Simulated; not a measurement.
Crystal: MnPt.

```xyz
2
Lattice="2.8300 0.0000 0.0000 0.0000 2.8300 0.0000 0.0000 0.0000 3.6600" Properties=species:S:1:pos:R:3 pbc="T T T"
Pt    1.4150    1.4150    1.8300
Mn    0.0000    0.0000    0.0000
```

Base run:

```yaml
Program: an electronic-structure code
Functional: PBEsol
Potentials_or_basis: built-in PAW
Cutoff: "420 eV (not typed: the program's choice for these potentials)"
k_mesh: 9 × 9 × 7
Occupations: fermi-dirac, width 0.05 eV
Spin: non-collinear spin, ferromagnetic start, spin-orbit coupling
Starting_moments: "[[0.0, 0.0, 0.0], [0.0, 0.0, 4.0]] μB"
```

Its results: band gap on the k mesh none (metal or under the smearing width); pressure -4.9 GPa; net moment 4.10 μB per cell.

Q: The run is repeated on the same cell with these changes: spin from non-collinear spin, ferromagnetic start, spin-orbit coupling to collinear spin, ferromagnetic start; potential files from those of the base run to others of the same set; moments at the start from [0.0, 0.0, 0.0, 0.0, 0.0, 4.0] to [0.0, 4.0]. What comes out?

A: Band gap on the k mesh none (metal or under the smearing width); pressure -4.1 GPa; net moment 4.13 μB per cell; site moments Pt +0.36; Mn +3.70 μB.

Caveats: the PAW data sets come from PBE, with cores solved anew for the run's functional, which leaves a small shift of forces and pressure; the thresholds are loose for stress (some runs); spin-orbit coupling is left out, which moves the levels of the heavy elements (some runs).

Wall-clock times with 2 atoms in the input: PBEsol band structure, 6.3 s; PBEsol band structure with spin-orbit coupling, 24 s. They ran on 2 threads of Arm Neoverse V2. Launch command: `dft run input.yaml --threads 2 --pin off --max-ram 5632MiB --backend cpu --events-out ev --progress --plain --runs-dir out`. Each time covers all that its run computed. The hosts were shared, so the times are rough. The program was a development build.
